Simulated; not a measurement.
Cd, DFT, r2SCAN, PAW with the program's default frozen-core files, scalar-relativistic, run on 1 thread of AMD EPYC 7R43 64-Core Processor (Zen 3) on a shared host.

The cell is COD entry 9008490, as deposited and not checked against the literature; nothing was relaxed.

Command: `dft run input.yaml --threads 1 --pin off --max-ram 2048MiB --backend cpu --events-out ev --progress --plain --runs-dir out`

```yaml
crystal:
  lattice:
    - [2.9788725081, 0.0, 0.0]
    - [-1.489436254, 2.5797792666, 0.0]
    - [0.0, 0.0, 5.61765]
  atoms:
    - { symbol: Cd, position: [0.3333333333, 0.6666666667, 0.25] }
    - { symbol: Cd, position: [0.6666666667, 0.3333333333, 0.75] }
kpoints:
  mp_grid: { grid: [16, 16, 7] }
  band_path:
    path:
      - [0.0, 0.0, 0.0]
      - [0.5, 0.0, 0.0]
      - [0.3333333333, 0.3333333333, 0.0]
      - [0.0, 0.0, 0.0]
      - [0.0, 0.0, 0.5]
      - [0.5, 0.0, 0.5]
      - [0.3333333333, 0.3333333333, 0.5]
      - [0.0, 0.0, 0.5]
      - [0.5, 0.0, 0.5]
    npoints: 5
scf:
  occupations: { method: fermi_dirac, width: 0.05 }
hamiltonian:
  xc: r2scan
  pseudopotentials: { kind: paw }
output:
  forces: true
  stress: true
  eigenvalues: true
  efg: { contact_densities: true }
```

(1) How large is the problem that the program sets up?

(2) Estimate the wall time and the peak memory.

(3) And the same cell and mesh by LAPW (all electrons), asked for forces, stress, eigenvalues and the same band path, on the same hardware?

Answers

(1) 120 irreducible k-points, 1113 plane waves at Γ, 24 bands.

(2) 13 s of wall time for 8 SCF iterations, with a peak of 0.57 GiB. Times on shared machines scatter by tens of per cent.

(3) 23 s, peak memory 0.56 GiB.
